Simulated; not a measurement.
**Sr3AsN: a single-point run**

Aim: a sound single-point run of Sr3AsN. The structure is shown as the input types it.

Method: density functional or hybrid calculation with the settings of its input, plane waves (as first typed).

## 1. The starting structure

It takes space group Pm-3m (No. 221, cubic). The conventional cell has a = 5.087 Å, b = 5.087 Å, c = 5.087 Å, α = 90.00°, β = 90.00°, γ = 90.00°. Sr (site symmetry 4/mmm) is surrounded by 2 N at 2.54 Å and 8 Sr at 3.60 Å and 4 As at 3.60 Å. Around As (site symmetry m-3m) lie 12 Sr at 3.60 Å. N (site symmetry m-3m) has 6 Sr at 2.54 Å as nearest neighbours.

As a file:

```xyz
5
Lattice="5.0872 0.0000 0.0000 0.0000 5.0872 0.0000 0.0000 0.0000 5.0872" Properties=species:S:1:pos:R:3 pbc="T T T"
Sr    0.0000    2.5436    2.5436
Sr    2.5436    0.0000    2.5436
Sr    2.5436    2.5436    0.0000
As    0.0000    0.0000    0.0000
N     2.5436    2.5436    2.5436
```

## 2. The calculation

Contents of input.yaml:

```yaml
crystal:
  lattice:
    - [5.0871545514, 0.0, 0.0]
    - [0.0, 5.0871545514, 0.0]
    - [0.0, 0.0, 5.0871545514]
  atoms:
    - { symbol: Sr, position: [0.0, 0.5, 0.5] }
    - { symbol: Sr, position: [0.5, 0.0, 0.5] }
    - { symbol: Sr, position: [0.5, 0.5, 0.0] }
    - { symbol: As, position: [0.0, 0.0, 0.0] }
    - { symbol: "N", position: [0.5, 0.5, 0.5] }
kpoints:
  mp_grid: { grid: [4, 4, 4] }
hamiltonian:
  xc: pbesol
scf:
  occupations: { method: fixed }
  n_extra_bands: 5
  max_iter: 86
output:
  forces: true
  stress: true
  eigenvalues: true
basis:
  ecutrho_ratio: 1
```

Launch:

```console
> dft run input.yaml --threads 4 --pin off --max-ram 4608MiB --backend cpu --events-out ev --progress --plain --runs-dir out
```

Q: Will this input give a usable result? If not, why, and what should change?

The run converged and reported no error, with warnings (cutoff below recommended). Its log warns: «basis.ecutrho_ratio = 1 (ecutrho = 420 eV) is below the records' recommended 1680 eV»

In the input, basis.ecutrho_ratio is 1. The density cutoff must be at least four times the energy cutoff of the waves.

To check: delete basis.ecutrho_ratio (the default then holds).

Time and hardware: of two timed runs behind this (inputs of 5 atoms), the shorter took 2.6 s of wall time and the longer 3.9 s, on 4 threads of Intel Xeon at 2.5 GHz (Skylake/Cascade Lake). Among them: PBEsol single point, 3.9 s. The hosts were shared, and the program was a development build.
